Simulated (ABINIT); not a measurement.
LaS:

```
La S
1.0
     0.00000    2.92700    2.92700
     2.92700    0.00000    2.92700
     2.92700    2.92700    0.00000
La S
1 1
Direct
  0.00000 0.00000 0.00000
  0.50000 0.50000 0.50000
```

```yaml
Program: ABINIT 10.8.3 (patched build)
Task: relaxation of cell and atoms
Functional: LDA
Potentials_or_basis: JTH PAW LDA v2.0
Cutoff: 544 eV
k_mesh: 6 × 6 × 6
Occupations: fermi-dirac, width 0.05 eV
Spin: no spin polarisation
```

At the start: pressure -3.6 GPa; volume 25.08 Å³/atom.

Problem. How do energy, volume and symmetry change on relaxing?

Solution. Over 5 steps the energy falls by 12.2 meV/atom and the volume is 24.05 Å³/atom (-4.1 %); space group Fm-3m (No. 225, to 0.05 Å).

The path:
| step | energy change (eV) | largest force (eV/Å) | pressure (GPa) | volume (Å³) |
| --- | --- | --- | --- | --- |
| 1 | 0.0000 | 0.0000 | -3.64 | 50.15 |
| 2 | -0.0111 | 0.0000 | -2.76 | 49.60 |
| 3 | -0.0244 | 0.0000 | 0.24 | 47.97 |
| 4 | -0.0245 | 0.0000 | -0.01 | 48.10 |
| 5 | -0.0245 | 0.0000 | 0.00 | 48.09 |

Final structure:
```cif
data_structure
_symmetry_space_group_name_H-M 'P 1'
_symmetry_Int_Tables_number 1
_cell_length_a 4.0819
_cell_length_b 4.0819
_cell_length_c 4.0819
_cell_angle_alpha 60.000
_cell_angle_beta 60.000
_cell_angle_gamma 60.000
_cell_volume 48.09
loop_
_atom_site_label
_atom_site_type_symbol
_atom_site_fract_x
_atom_site_fract_y
_atom_site_fract_z
_atom_site_occupancy
La1 La 0.00000 0.00000 0.00000 1
S1 S 0.50000 0.50000 0.50000 1
```

The LDA cell relaxation behind this (2 atoms in its input) took 65 s (wall time) on one thread of Arm Neoverse V1. Launch command: `abinit run.abi > log 2>&1`. The host was shared with other jobs, which can slow a run.
